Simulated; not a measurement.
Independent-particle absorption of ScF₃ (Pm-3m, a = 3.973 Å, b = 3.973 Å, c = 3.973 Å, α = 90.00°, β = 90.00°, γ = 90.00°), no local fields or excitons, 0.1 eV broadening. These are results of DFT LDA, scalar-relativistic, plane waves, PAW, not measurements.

Cutoff 420 eV; k points 6×6×6 on the computed 4-atom cell (Γ-centred); Gaussian smearing, width 0.02 eV; no spin polarisation. The spectrum is summed on a 9×9×9 mesh.

```xyz
4
Lattice="2.8086 1.6216 2.2950 -2.8086 1.6216 2.2950 0.0000 -3.2431 2.2950" Properties=species:S:1:pos:R:3 pbc="T T T"
Sc    0.0000    0.0000    0.0000
F     1.4036   -2.4311    3.4425
F     1.4036    2.4311    3.4425
F    -2.8072    0.0000    3.4425
```

photon energy (eV), ε2,zz and a bar:
```
      0.0       0.00
      0.4       0.00
      0.8       0.00
      1.2       0.00
      1.6       0.00
      2.0       0.00
      2.4       0.00
      2.8       0.00
      3.2       0.00
      3.6       0.00
      4.0       0.00
      4.4       0.00
      4.8       0.00
      5.2       0.00
      5.6       0.00
      6.0       0.00
      6.4       0.00
      6.8       0.04
      7.2       2.74 ######################
      7.6       3.30 ##########################
      8.0       3.77 ##############################
      8.4       1.14 #########
      8.8       1.25 ##########
      9.2       1.85 ###############
      9.6       1.74 ##############
     10.0       3.12 #########################
     10.4       3.60 #############################
     10.8       2.07 ################
     11.2       1.69 #############
     11.6       1.34 ###########
     12.0       0.89 #######
     12.4       0.72 ######
     12.8       0.82 #######
     13.2       0.87 #######
     13.6       1.00 ########
     14.0       0.96 ########
```

The strongest peak lies near 10.2 eV. ε∞ (xx, yy, zz) = 2.4, 2.4, 2.4.

Cost: 1 run of about 0.52 core-minutes, on AMD EPYC 9R45 (Zen 5) (shared hosts).